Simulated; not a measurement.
**BaMg2P2: the cell at several levels of theory**

The task here is to estimate one member of a computed series from the others.

The runs shown are made with an electronic-structure code. PAW datasets, plane waves, zero pressure. The values are computed, spin-unpolarised, and not measurements.

### The cell

Space group P-3m1 (No. 164), trigonal; conventional cell a = 4.374 Å, c = 7.627 Å, 25.28 Å³ an atom. Near Ba stand 6 P at 3.30 Å; near Mg stand 4 P at 2.62–2.64 Å; near P stand 4 Mg at 2.62–2.64 Å and 3 Ba at 3.30 Å.

As a file:

```
CELL_PARAMETERS angstrom
4.37428 0.00000 0.00000
-2.18714 3.78824 0.00000
0.00000 0.00000 7.62669
ATOMIC_POSITIONS crystal
Ba 0.00000 0.00000 0.00000
Mg 0.66667 0.33333 0.37814
Mg 0.33333 0.66667 0.62186
P 0.66667 0.33333 0.72125
P 0.33333 0.66667 0.27875
```

The first run:

Contents of input.yaml:

```yaml
crystal:
  lattice:
    - [4.3742770079, 0.0, 0.0]
    - [-2.1871385039, 3.788235012, 0.0]
    - [0.0, 0.0, 7.62668553]
  atoms:
    - { symbol: Ba, position: [0.0, 0.0, 0.0] }
    - { symbol: Mg, position: [0.66666667, 0.33333333, 0.37813727] }
    - { symbol: Mg, position: [0.33333333, 0.66666667, 0.62186273] }
    - { symbol: P, position: [0.66666667, 0.33333333, 0.72124853] }
    - { symbol: P, position: [0.33333333, 0.66666667, 0.27875147] }
kpoints:
  mp_grid: { grid: [6, 6, 4] }
hamiltonian:
  xc: pbe
scf:
  occupations: { method: fermi_dirac, width: 0.02 }
relax:
  f_tol: 0.005
  cell: {}
output:
  write_density: true
  write_potential: true
  elf: true
  volumetric_format: npy
```

On the command line:

```sh
$ dft run input.yaml --threads 4 --pin off --max-ram 5529MiB --backend cpu --events-out ev --progress --plain --runs-dir out
```

Steps of the session up to this table: Relaxing with PBE; Relaxing with r2SCAN; Relaxation with PBEsol; Relaxing with LDA.

One of the session's tables, all rows but one given; the rest of the session is left out.

It belongs to the step «The cells side by side». 

```
 level  a (Å)  c (Å)  volume (Å³/atom)
   PBE      ?      ?                 ?
r2SCAN  4.368  7.606            25.134
PBEsol  4.343  7.500            24.506
   LDA  4.302  7.430            23.819
```

Estimate the missing values for PBE.

As computed: a (Å): 4.383; c (Å): 7.597; volume (Å³/atom): 25.277. In the column «a (Å)» it is the highest.

The volume runs from LDA (least) to PBE (most), a spread of 6.1 %, or 2.0 % in length if all axes shared it alike.

Wall-clock times with 5 atoms in the input: LDA relaxation, 5 s; PBEsol relaxation, 5 s; PBE relaxation, 6 s; r2SCAN relaxation, 9.6 s. They ran on 4 threads of Arm Neoverse V2. The times give a sense of scale, and aren't a controlled comparison. The hosts were shared, so the times are rough. The program was a development build.
